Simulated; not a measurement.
# Gd2O3 (P-3m1): equation of state

How stiff is Gd2O3 in PBE, and what volume does it want? The cell is scaled to several volumes.

All numbers are computed with an electronic-structure code; they aren't measurements. Logs are shortened: lines on timing, memory, paths and dates and some standing lists are left out, and cuts for length are marked.

**1. Starting point**

It takes space group P-3m1 (No. 164, trigonal). Conventional cell: a = 3.729 Å, b = 3.729 Å, c = 5.894 Å, α = 90.00°, β = 90.00°, γ = 120.00°. Gd (site symmetry 3m) has 4 O at 2.24 to 2.34 Å as nearest neighbours. Around O (site symmetry 3m) lie 4 Gd at 2.24 to 2.34 Å. Around O (site symmetry -3m) lie 6 Gd at 2.60 Å.

The cell comes from a database or a generator and needn't be the stable form of this composition.

**2. Single point, PBE, collinear spin, ferromagnetic start, 13.34 Å³/atom (volume scaled by 0.94)**

The input, input.yaml:

```yaml
crystal:
  lattice:
    - [3.6524121947, 0.0, 0.0]
    - [-1.8262060973, 3.1630817457, 0.0]
    - [0.0, 0.0, 5.7738066563]
  atoms:
    - { symbol: Gd, position: [0.3333333333, 0.6666666667, 0.24787675], spin: 7.0 }
    - { symbol: Gd, position: [0.6666666667, 0.3333333333, 0.75212325], spin: 7.0 }
    - { symbol: O, position: [0.3333333333, 0.6666666667, 0.64568913] }
    - { symbol: O, position: [0.6666666667, 0.3333333333, 0.35431087] }
    - { symbol: O, position: [0.0, 0.0, 0.0] }
hamiltonian:
  xc: pbe
  pseudopotentials: { kind: paw }
magnetization:
  spin_polarized: true
kpoints:
  mp_grid: { grid: [8, 8, 5] }
scf:
  occupations: { method: fermi_dirac, width: 0.05 }
output:
  forces: true
  stress: true
  eigenvalues: true
```

Potentials or basis: built-in PAW.

Started as:

```
$ dft run input.yaml --threads 2 --pin off --max-ram 5120MiB --backend cpu --events-out ev --progress --plain --runs-dir out
```

Log:

```text
Warning: RAYON_NUM_THREADS=2 ignored (pool sized by the plan → 2); use --threads N
Engine: dft, aarch64-unknown-linux-gnu
Pseudopotentials: kind: paw
Pseudopotential: Gd, paw, valence charge 18, recommended cutoff 420 eV (normal), Gd.paw
Pseudopotential: O, paw, valence charge 6, recommended cutoff 420 eV (normal), O.paw
Functional definition: PBE
  parameter kappa = 0.804
  parameter beta = 0.06672455060314922
  exchange = pbe_x(kappa = kappa, mu = beta*pi^2/3)
  correlation = pbe_c(beta = beta)
Crystal: 5 atoms, lattice volume = 66.704 Å³
Basis set: ecut = 420 eV, 1291 PW (Γ), exchange–correlation on 50×50×80 points (8 copies of the dense FFT grid, shifted against one another)
Bands: 41, of which v1, the nominal top of the filled ones, is band 27 counted from 1 (26 counted from 0)
Symmetry: 12 space group operations
Space group: P-3m1 (ITA 164), of the structure as read, at distance tolerance 4.1e-5 Å
Magnetic group: BNS 164.85 (UNI 1315), of the structure as read, at distance tolerance 4.1e-5 Å
k-points: 40 of 320
Non-local potential: Gd, projectors of the file, l = 0: 3, l = 1: 2, l = 2: 2, l = 3: 3
Non-local potential: O, projectors of the file, l = 0: 2, l = 1: 2, l = 2: 1
PAW form: soft (Blöchl's): semilocal exchange-correlation on the pseudo side does not see the compensation charge
PAW one-centre angular grid: Gd, 590 points (default); XC on 64 Gauss nodes
PAW one-centre angular grid: O, 110 points (default); XC on 64 Gauss nodes
Initial density: superposition of atomic densities (chi_scale 0.1, normalization cell, long waves kept (reshape's long-wave potential 0.03 eV rms))
Starting moments: Σ|m| = 14 μB on 2 of 5 sites
Initial wavefunctions: pseudopotential atomic-orbital guess
Functional: x = pbe(κ = 0.804, μ = 0.2195149727645171), c = pbe(β = 0.06672455060314922)
[... 11 lines left out ...]
SCF iter   9: F=—  HF=-20376.184948 eV  |F-HF|=—  |Δ(HF+E_count)|=   8.81e-5  Δρ=8.54e-5 (↑8.54e-5 ↓7.66e-5)  dr2=1.45e-5  dr2_m=9.62e-7  M=14.000 μB ∫|m|=14.001 μB  β_m=0.97  ethr=1.33e-7  ⟨swp⟩=2.0  Hψ=5342  notcnv=0  defer=281
SCF iter  10: F=—  HF=-20376.184952 eV  |F-HF|=—  |Δ(HF+E_count)|=   3.48e-6  Δρ=3.71e-5 (↑1.58e-5 ↓3.71e-5)  dr2=2.00e-6  dr2_m=1.22e-7  M=14.000 μB ∫|m|=14.001 μB  β_m=0.94  ethr=2.68e-8  ⟨swp⟩=2.1  Hψ=4767  notcnv=0  defer=282
SCF iter  11: F=—  HF=-20376.184952 eV  |F-HF|=—  |Δ(HF+E_count)|=   4.08e-8  Δρ=8.30e-6 (↑8.30e-6 ↓6.00e-6)  dr2=9.92e-8  dr2_m=6.23e-9  M=14.000 μB ∫|m|=14.001 μB  β_m=0.94  ethr=3.71e-9  ⟨swp⟩=2.0  Hψ=5437  notcnv=0  defer=282
SCF iter  12: F=-20376.184952 eV  HF=-20376.184952 eV  |F-HF|=8.58e-9  |Δ(HF+E_count)|=   5.41e-8  Δρ=4.48e-6 (↑1.98e-6 ↓4.48e-6)  dr2=2.56e-8  dr2_m=1.77e-9  M=14.000 μB ∫|m|=14.001 μB  ethr=1.84e-10  ⟨swp⟩=9.4  Hψ=15119  notcnv=0
SCF 1 converged in 12 iterations: F = -20376.184952 eV  dr2 = 2.56e-8
SCF converged after 12 iterations
Magnetization: 14.0000 μB (34.0000 up, 20.0000 down)
Absolute magnetization: 14.0017 μB (∫|ρ↑−ρ↓|, with the PAW one-centre terms)
Spin contamination: 0.0134 ħ² per cell (⟨S²⟩ above its minimum at these occupations)
Per-site moments (μB) at R_I (Å): [(6.743596526906889, 0.9060318222211116), (6.743596526906888, 0.9060318222211116), (0.014403303797635915, 0.9060318222211116), (0.014403303797635663, 0.9060318222211116), (0.015258490933001464, 1.0512695601222333)]
Free energy (F): -20376.184952 eV
Harris-Foulkes:  -20376.184952 eV  (|F-HF|=8.58e-9)
Internal energy: -20376.184952 eV  (E = F + TS)
E sigma→0 (E₀):  -20376.184952 eV
Fermi energy:    14.626157 eV
--- Per-component energies (eV) ---
  E_band       = 157.895723
  E_kinetic    = 1346.694340
  E_local      = -4371.297266  (includes V_loc(G=0)·N_el)
  E_nonlocal   = 719.885535
  E_hartree    = 1787.894162
  E_xc         = -695.998105
  E_vxc        = -799.029121  (∫ρ·V_xc dr)
  E_paw        = -13372.513247  (= ΣΔE_a)
  E_vpaw       = -314.153363  (= ΣTr[D̂ρ^β])
  E_aug_tail   = 0.007352  (compensation charges beyond the density's cutoff)
  E_ewald      = -5790.857724
  E_smearing   = -0.000000  (= −TS)
  E_closure    = -0.000000  (closes the sum)
  Σ components = -20376.184952   (vs F -20376.184952, Δ=0.00e0)
--- Forces (eV/Å), atoms counted from 1 ---
  atom   1  Gd     0.00000000     0.00000000    -0.49324573
  atom   2  Gd     0.00000000    -0.00000000     0.49324573
  atom   3  O     -0.00000000     0.00000000    -0.08412175
  atom   4  O      0.00000000    -0.00000000     0.08412175
  atom   5  O      0.00000000     0.00000000     0.00000000
  max |Σ_I F_I| component: 9.25e-18 eV/Å
--- Stress (GPa, compression-positive) ---
       14.276085       0.000000       0.000000
        0.000000      14.276085      -0.000000
        0.000000       0.000000      11.915354
  P = ⅓ Tr σ = 13.4892 GPa (134.892 kbar)
--- Band table (eV; the first three rows and the last of 80) ---
  k-point 0 ↑: bands = ["-29.2969", "-29.2048", "-8.0372", "-6.6290", "-6.6290", "-6.4881", "-6.4881", "-6.4569", "-3.7402", "-3.4692", "-1.8227", "9.6436", "9.6436", "9.6566", "9.6599", "9.6599", "9.9533", "10.8413", "10.8413", "10.9796", "11.3240", "11.3240", "11.3259", "11.4443", "11.4505", "11.5097", "11.5097", "11.5623", "11.5623", "11.5977", "11.9581", "12.8548", "12.8548", "13.1285", "17.5132", "17.7597", "17.7597", "18.3444", "20.2265", "20.4350", "20.4350"]
  k-point 1 ↑: bands = ["-29.2882", "-29.2136", "-7.9473", "-6.6553", "-6.6169", "-6.6169", "-6.5003", "-6.5003", "-3.6144", "-3.3553", "-1.9402", "9.3971", "9.4194", "9.4194", "9.8793", "9.8793", "10.2001", "10.8381", "10.8381", "10.9316", "11.3117", "11.3387", "11.3387", "11.4449", "11.4499", "11.4600", "11.4600", "11.5524", "11.6122", "11.6122", "12.0413", "12.8584", "12.8584", "12.8918", "17.9431", "17.9515", "17.9515", "18.4759", "20.1784", "20.1784", "20.4343"]
  k-point 2 ↑: bands = ["-29.2658", "-29.2362", "-7.7303", "-7.0228", "-6.5882", "-6.5882", "-6.5294", "-6.5294", "-3.5472", "-2.9521", "-2.2378", "9.1695", "9.2762", "9.2762", "10.0148", "10.0148", "10.4921", "10.7609", "10.8327", "10.8327", "11.2859", "11.3738", "11.3738", "11.4134", "11.4134", "11.4464", "11.4484", "11.5061", "11.6389", "11.6389", "12.1248", "12.5991", "12.8785", "12.8785", "18.3453", "18.3453", "18.4679", "19.0653", "19.7081", "19.7081", "20.4375"]
  k-point 39 ↓: bands = ["-26.1648", "-26.1591", "-6.8546", "-6.7402", "-5.3702", "-4.9034", "-4.5560", "-4.4995", "-2.1481", "-1.1881", "-1.0201", "9.3600", "9.8762", "10.4392", "10.9146", "11.0839", "11.5949", "11.8008", "12.1417", "12.2566", "16.3279", "16.4059", "16.4464", "16.4985", "16.5618", "16.5866", "16.5918", "16.6199", "16.6292", "16.6829", "16.7643", "16.7818", "16.9583", "16.9976", "18.4146", "19.3459", "20.3543", "20.4719", "20.8127", "22.6890", "22.7867"]
```

Wall time 10 s (2 threads of Arm Neoverse V1, shared host); peak memory 0.49 GiB.

Results:

```
Free energy            : -20376.1850 eV
Pressure               : 13.5 GPa
Largest force          : 0.493 eV/Å
Band gap on the k mesh : 3.09 eV, direct
Net moment             : 14.00 μB per cell
Absolute moment        : 14.00 μB per cell
Site moments           : Gd +6.74; O +0.01, +0.02 μB
```

Caveat: odd divisions of the mesh miss points on the zone boundary, where band edges often lie, so the gap on the mesh can be too wide; the pressure holds a Pulay correction of +0.6 GPa for the finite cutoff; spin-orbit coupling is left out, which moves the levels of the heavy elements; without U or exact exchange the f levels are misplaced, which can close gaps and shift moments and volumes.

**3. Single point, PBE, collinear spin, ferromagnetic start, 13.62 Å³/atom (volume scaled by 0.96)**

input.yaml, as its differences from that of step 2:

```diff
@@ -2,5 +2,5 @@
   lattice:
-    - [3.6524121947, 0.0, 0.0]
-    - [-1.8262060973, 3.1630817457, 0.0]
-    - [0.0, 0.0, 5.7738066563]
+    - [3.6781342548, 0.0, 0.0]
+    - [-1.8390671274, 3.1853577032, 0.0]
+    - [0.0, 0.0, 5.8144686062]
   atoms:
@@ -24 +24,5 @@
   eigenvalues: true
+  write_density: true
+  write_potential: true
+  elf: true
+  volumetric_format: npy
```

Potentials or basis: built-in PAW.

Started as:

```
$ dft run input.yaml --threads 2 --pin off --max-ram 5120MiB --backend cpu --events-out ev --progress --plain --runs-dir out
```

Run time: 13 s. Hardware: 2 threads of Arm Neoverse V1, shared host; peak memory 0.49 GiB.

Results (log left out):

- Free energy: -20376.2860 eV
- Pressure: 9.4 GPa
- Largest force: 0.320 eV/Å
- Band gap on the k mesh: 3.05 eV, direct
- Net moment: 14.00 μB per cell
- Absolute moment: 14.00 μB per cell
- Site moments: Gd +6.75; O +0.01 μB

Caveat: odd divisions of the mesh miss points on the zone boundary, where band edges often lie, so the gap on the mesh can be too wide; the pressure holds a Pulay correction of +0.5 GPa for the finite cutoff; spin-orbit coupling is left out, which moves the levels of the heavy elements; without U or exact exchange the f levels are misplaced, which can close gaps and shift moments and volumes.

**4. Single point, PBE, collinear spin, ferromagnetic start, 13.91 Å³/atom (volume scaled by 0.98)**

input.yaml, as its differences from that of step 3:

```diff
@@ -2,5 +2,5 @@
   lattice:
-    - [3.6781342548, 0.0, 0.0]
-    - [-1.8390671274, 3.1853577032, 0.0]
-    - [0.0, 0.0, 5.8144686062]
+    - [3.7035014995, 0.0, 0.0]
+    - [-1.8517507498, 3.2073263816, 0.0]
+    - [0.0, 0.0, 5.8545696569]
   atoms:
```

Started as:

```
$ dft run input.yaml --threads 2 --pin off --max-ram 5120MiB --backend cpu --events-out ev --progress --plain --runs-dir out
```

It took 13 s on 2 threads of Arm Neoverse V1, shared host; peak memory 0.5 GiB.

It converged, with:

```yaml
Free_energy: -20376.3528 eV
Pressure: 5.7 GPa
Largest_force: 0.159 eV/Å
Band_gap_on_the_k_mesh: 3.01 eV, direct
Net_moment: 14.00 μB per cell
Absolute_moment: 14.00 μB per cell
Site_moments: Gd +6.76; O +0.01 μB
```

Caveat: odd divisions of the mesh miss points on the zone boundary, where band edges often lie, so the gap on the mesh can be too wide; the pressure holds a Pulay correction of +0.5 GPa for the finite cutoff; spin-orbit coupling is left out, which moves the levels of the heavy elements; without U or exact exchange the f levels are misplaced, which can close gaps and shift moments and volumes.

**5. Single point, PBE, collinear spin, ferromagnetic start, 14.19 Å³/atom**

input.yaml, as its differences from that of step 4:

```diff
@@ -2,5 +2,5 @@
   lattice:
-    - [3.7035014995, 0.0, 0.0]
-    - [-1.8517507498, 3.2073263816, 0.0]
-    - [0.0, 0.0, 5.8545696569]
+    - [3.7285259174, 0.0, 0.0]
+    - [-1.8642629587, 3.2289981632, 0.0]
+    - [0.0, 0.0, 5.89412876]
   atoms:
@@ -24,5 +24 @@
   eigenvalues: true
-  write_density: true
-  write_potential: true
-  elf: true
-  volumetric_format: npy
```

Started as:

```
$ dft run input.yaml --threads 2 --pin off --max-ram 5120MiB --backend cpu --events-out ev --progress --plain --runs-dir out
```

Wall time 11 s (2 threads of Arm Neoverse V1, shared host); peak memory 0.49 GiB.

It converged, with:

* Free energy: -20376.3885 eV
* Pressure: 2.4 GPa
* Largest force: 0.010 eV/Å
* Band gap on the k mesh: 2.96 eV, direct
* Net moment: 14.00 μB per cell
* Absolute moment: 14.00 μB per cell
* Site moments: Gd +6.77; O +0.01 μB

Caveat: odd divisions of the mesh miss points on the zone boundary, where band edges often lie, so the gap on the mesh can be too wide; the pressure holds a Pulay correction of +0.5 GPa for the finite cutoff; spin-orbit coupling is left out, which moves the levels of the heavy elements; without U or exact exchange the f levels are misplaced, which can close gaps and shift moments and volumes.

**6. Single point, PBE, collinear spin, ferromagnetic start, 14.48 Å³/atom (volume scaled by 1.02)**

input.yaml, as its differences from that of step 5:

```diff
@@ -2,5 +2,5 @@
   lattice:
-    - [3.7285259174, 0.0, 0.0]
-    - [-1.8642629587, 3.2289981632, 0.0]
-    - [0.0, 0.0, 5.89412876]
+    - [3.7532188616, 0.0, 0.0]
+    - [-1.8766094308, 3.2503828802, 0.0]
+    - [0.0, 0.0, 5.9331638629]
   atoms:
```

Potentials or basis: built-in PAW.

Started as:

```
$ dft run input.yaml --threads 2 --pin off --max-ram 5120MiB --backend cpu --events-out ev --progress --plain --runs-dir out
```

Wall time 11 s (2 threads of Arm Neoverse V1, shared host); peak memory 0.5 GiB.

The run converged. Its results:

| Quantity | Value |
| --- | --- |
| Free energy | -20376.3963 eV |
| Pressure | -0.6 GPa |
| Largest force | 0.129 eV/Å |
| Band gap on the k mesh | 2.91 eV, direct |
| Net moment | 14.00 μB per cell |
| Absolute moment | 14.00 μB per cell |
| Site moments | Gd +6.78; O +0.01 μB |

Caveat: odd divisions of the mesh miss points on the zone boundary, where band edges often lie, so the gap on the mesh can be too wide; the pressure holds a Pulay correction of +0.5 GPa for the finite cutoff; spin-orbit coupling is left out, which moves the levels of the heavy elements; without U or exact exchange the f levels are misplaced, which can close gaps and shift moments and volumes.

**7. Single point, PBE, collinear spin, ferromagnetic start, 14.76 Å³/atom (volume scaled by 1.04)**

input.yaml, as its differences from that of step 6:

```diff
@@ -2,5 +2,5 @@
   lattice:
-    - [3.7532188616, 0.0, 0.0]
-    - [-1.8766094308, 3.2503828802, 0.0]
-    - [0.0, 0.0, 5.9331638629]
+    - [3.7775910956, 0.0, 0.0]
+    - [-1.8887955478, 3.271489854, 0.0]
+    - [0.0, 0.0, 5.9716919805]
   atoms:
@@ -24 +24,5 @@
   eigenvalues: true
+  write_density: true
+  write_potential: true
+  elf: true
+  volumetric_format: npy
```

Started as:

```
$ dft run input.yaml --threads 2 --pin off --max-ram 5120MiB --backend cpu --events-out ev --progress --plain --runs-dir out
```

Run time: 14 s. Hardware: 2 threads of Arm Neoverse V1, shared host; peak memory 0.51 GiB.

It converged, with:

```yaml
Free_energy: -20376.3790 eV
Pressure: -3.3 GPa
Largest_force: 0.259 eV/Å
Band_gap_on_the_k_mesh: 2.86 eV, direct
Net_moment: 14.00 μB per cell
Absolute_moment: 14.00 μB per cell
Site_moments: Gd +6.79; O +0.01 μB
```

Caveat: odd divisions of the mesh miss points on the zone boundary, where band edges often lie, so the gap on the mesh can be too wide; the pressure holds a Pulay correction of +0.5 GPa for the finite cutoff; spin-orbit coupling is left out, which moves the levels of the heavy elements; without U or exact exchange the f levels are misplaced, which can close gaps and shift moments and volumes.

**8. Single point, PBE, collinear spin, ferromagnetic start, 15.04 Å³/atom (volume scaled by 1.06)**

input.yaml, as its differences from that of step 7:

```diff
@@ -2,5 +2,5 @@
   lattice:
-    - [3.7775910956, 0.0, 0.0]
-    - [-1.8887955478, 3.271489854, 0.0]
-    - [0.0, 0.0, 5.9716919805]
+    - [3.8016528341, 0.0, 0.0]
+    - [-1.9008264171, 3.2923279308, 0.0]
+    - [0.0, 0.0, 6.0097292607]
   atoms:
```

Started as:

```
$ dft run input.yaml --threads 2 --pin off --max-ram 5120MiB --backend cpu --events-out ev --progress --plain --runs-dir out
```

It took 15 s on 2 threads of Arm Neoverse V1, shared host; peak memory 0.51 GiB.

It converged, with:

```yaml
Free_energy: -20376.3390 eV
Pressure: -5.7 GPa
Largest_force: 0.379 eV/Å
Band_gap_on_the_k_mesh: 2.80 eV, direct
Net_moment: 14.00 μB per cell
Absolute_moment: 14.00 μB per cell
Site_moments: Gd +6.79; O +0.01 μB
```

Caveat: odd divisions of the mesh miss points on the zone boundary, where band edges often lie, so the gap on the mesh can be too wide; the pressure holds a Pulay correction of +0.5 GPa for the finite cutoff; spin-orbit coupling is left out, which moves the levels of the heavy elements; without U or exact exchange the f levels are misplaced, which can close gaps and shift moments and volumes.

**9. Equation of state, PBE, collinear spin, ferromagnetic start**

Potentials or basis: built-in PAW.

This step only gathers the single runs of the series.

What came out:

```
Equilibrium volume                        : 14.42 Å³/atom
Bulk modulus at fixed shape and positions : 147 GPa
Pressure derivative of the bulk modulus   : 4.3
```

Energy against volume, from the lowest point:
```
volume (Å³/atom)  energy (meV/atom)
          13.341              42.26
          13.625              22.06
          13.909               8.70
          14.192               1.56
          14.476               0.00
          14.760               3.46
          15.044              11.45
```

Caveat: the cell was scaled at fixed shape and fractional positions, which overstates the stiffness of a crystal with free parameters, most of all of layers and chains; spin-orbit coupling is left out, which moves the levels of the heavy elements; without U or exact exchange the f levels are misplaced, which can close gaps and shift moments and volumes. The state reached can hang on the start; a lower one may exist.
